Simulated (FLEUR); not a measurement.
Crystal: ScF3.

```
Sc F
1.0
     4.01245    0.00000    0.00000
     0.00000    4.01245    0.00000
     0.00000    0.00000    4.01245
Sc F
1 3
Direct
  0.00000 0.00000 0.00000
  0.00000 0.00000 0.50000
  0.00000 0.50000 0.00000
  0.50000 0.00000 0.00000
```

Program: FLEUR MaX-R8.1 (later development tree). Alike in all runs: potentials or basis all-electron, FLAPW; no spin polarisation; cell as given; smearing fermi-dirac 0.05 eV.

Order these runs on this cell by their band gap on the k mesh, lowest first.
A. level r2SCAN; k mesh 7 × 7 × 7; gmax 15.3 1/bohr; lmax Sc 8, F 8; max iterations 80; mixer history 30; density convergence 0.0001 me/bohr^3; kmax 4.92 1/bohr; mesh quality not flagged
B. level PBEsol; k mesh 7 × 7 × 7; gmax 14.3 1/bohr; lmax Sc 8, F 8; max iterations 60; mixer history 15; density convergence 1e-05 me/bohr^3; kmax 4.61 1/bohr; mesh quality not flagged
C. level PBE0; k mesh 3 × 3 × 3; gmax 13.9 1/bohr; lmax Sc 8, F 6; max iterations 30; mixer history 15; density convergence 0.0001 me/bohr^3; kmax 4.47 1/bohr; mesh quality coarse
D. level HSE06; k mesh 3 × 3 × 3; gmax 14.3 1/bohr; lmax Sc 8, F 8; max iterations 30; mixer history 15; density convergence 0.0001 me/bohr^3; kmax 4.61 1/bohr; mesh quality coarse

B (6.31 eV), A (7.59 eV), D (9.02 eV), C (9.83 eV).

Caveats: some runs use coarse meshes; core states are solved in the semilocal potential (some runs); an odd mesh through Γ misses points on the zone boundary, where band edges often lie (some runs); the meta-GGA is that of a development version, with a GGA for the radial functions and cores and without core tails (some runs).

Not every run made on this cell is shown here.

Wall time of the runs with 4 atoms in the input: PBEsol band structure, 61 s on one thread; r2SCAN band structure, 2.3 min on 4 MPI ranks; HSE06 single point, 6 min on 2 threads; PBE0 single point, 7.6 min on 2 threads. They ran on various Intel Xeon processors. Launch command of the longest: `inpgen -f crystal.txt -profile fastHighL; fleur -warn_only`. The times give a sense of scale, and aren't a controlled comparison. The hosts were shared with other jobs, which can slow a run.
